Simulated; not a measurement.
## SnAu$_{5}$: how the energy converges with the cutoff

SnAu$_{5}$, R32, a = 5.092 Å, c = 14.333 Å. The structure is a COD entry; whether it is the stable form wasn't checked. The program: PBE, PAW, cutoff varied, Γ-centred 12×12×12 mesh on 6 atoms, Gaussian smearing 0.10 eV; no spin polarisation. Single points at one geometry, the cutoff alone changed; ΔE is the energy at zero smearing over the run at 850 eV (runs within 0.3 meV/atom of it are left out). The runs up to 380 eV lie under the cutoff recommended for these PAW datasets.

```
cutoff (eV)  ΔE (meV/atom)
        150       48934.74
        200              ?
        250        1099.90
        300          96.78
        350           6.56
        380           2.69
        420           1.53
        460           0.69
```

Problem. Assume ΔE falls exponentially with the cutoff, fit y = ln ΔE against x, the cutoff in eV, to the other rows, and predict the missing value.

Solution. y = 10.798, 7.003, 4.572, 1.881, 0.990, 0.425, -0.371. Means x = 330.0, y = 3.6140; Σ(Δx)² = 67600, ΣΔxΔy = -2564; the slope is their ratio. y = 16.13 − 0.03793 x, a factor of ten per 61 eV. At 200 eV this gives ΔE = 5135.85 meV/atom. The run gave 8931.36, a ratio of 0.58. Between neighbouring rows the decay runs from a factor of ten per 43 eV to one per 163 eV, so one exponential is only a rough guide.

Cost: 12 of the runs behind this (PBE single point; inputs of 6 atoms) took 43 s to 3.5 min of wall time each (median 1.7 min), on one thread of Arm Neoverse V1 or Intel Xeon at 2.7 GHz. Launch command: `dft run input.yaml --threads 1 --pin off --max-ram 2560MiB --backend cpu --events-out ev --progress --plain --runs-dir out`. The hosts were shared, and the program was a development build.
